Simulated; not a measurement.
# Electron masses and the choice of a transistor channel

Plane-wave DFT, PBE, scalar-relativistic PAW potentials, cutoff 420 eV, no spin-orbit coupling; no spin polarisation. Relaxed crystals whose conduction band edge is a single valley at Γ; masses by central differences along the Cartesian axes of the standard setting.

| crystal | gap (eV) | gap kind | m_x | m_y | m_z (mₑ) |
| --- | --- | --- | --- | --- | --- |
| ZnSe (F-43m) | 1.15 | direct | 0.0906 | 0.0906 | 0.0906 |
| ZnO (P6_3mc) | 0.74 | direct | 0.137 | 0.137 | 0.138 |
| Rb₂S (Fm-3m) | 1.96 | indirect | 0.343 | 0.343 | 0.343 |
| ZnS (P6_3mc) | 2.08 | direct | 0.179 | 0.179 | 0.157 |
| CdSe (P6_3mc) | 0.54 | direct | 0.0602 | 0.0602 | 0.0578 |
| TiO₂ (P4_2/mnm) | 1.86 | direct | 1.16 | 1.16 | 0.577 |

**Question.** Take a film 5 nm thick, normal along z, current along x, at 300 K. Work out the injection velocity, the density-of-states capacitance and the confinement shift.

**Answer.** For a non-degenerate gas v_T = √(2k_BT/πm_x) = 5.38×10⁶ cm/s ÷ √(m_x/mₑ); one valley with both spins has C_Q = e²√(m_x m_y)/πħ² = 66.9 μF/cm² × √(m_x m_y)/mₑ; hard walls lift the first subband by ħ²π²/(2m_z t²) = 376 meV nm² ÷ (t² m_z/mₑ).
```tsv
crystal	v_T (10⁷ cm/s)	C_Q (μF/cm²)	shift (meV)
ZnSe (F-43m)	1.79	6.1	166
ZnO (P6_3mc)	1.45	9.2	109
Rb₂S (Fm-3m)	0.92	22.9	44
ZnS (P6_3mc)	1.27	12.0	96
CdSe (P6_3mc)	2.19	4.0	260
TiO₂ (P4_2/mnm)	0.50	77.6	26
```

**Question.** With a gate oxide of 1 nm equivalent thickness (3.45 μF/cm²), which gives the most current per gate overdrive in the ballistic limit?

**Answer.** The gate capacitance is the series value C_G = 1/(1/C_ox + 1/C_Q), and the current goes as C_G v_T: CdSe (P6_3mc) 1.00, ZnSe (F-43m) 0.96, ZnO (P6_3mc) 0.89, ZnS (P6_3mc) 0.84, Rb₂S (Fm-3m) 0.68, TiO₂ (P4_2/mnm) 0.40 (relative). For an isotropic mass C_G v_T peaks where C_Q = C_ox, at about 0.05 mₑ. This measure doesn't part those within 10 % of the top value: CdSe (P6_3mc), ZnSe (F-43m). C_Q is the degenerate value and v_T the non-degenerate one; at high drain bias only forward-going states fill, which halves C_Q, while degeneracy raises the velocity, so values within about 10 % of each other aren't ranked. Scattering and the charge centroid are left out, and so are side valleys, which confinement lifts less and can make the lowest. Compounds of alkali metals are ruled out in practice, since their ions drift in the gate field. In oxides whose conduction band is of d states, electrons tend to self-trap as polarons, and the band mass says little. Where the shift is over a third of the gap (CdSe (P6_3mc)) the band isn't parabolic that far up, so the true shift is smaller and the mass larger. Semilocal functionals give gaps too small and so, as a rule, masses too light.

Cost: about 8.5 core-minutes for the runs cited, on Arm Neoverse V1, Intel Xeon Platinum 8488C (Sapphire Rapids), Intel Xeon Platinum 8259CL (Skylake/Cascade Lake) and other processors (shared hosts).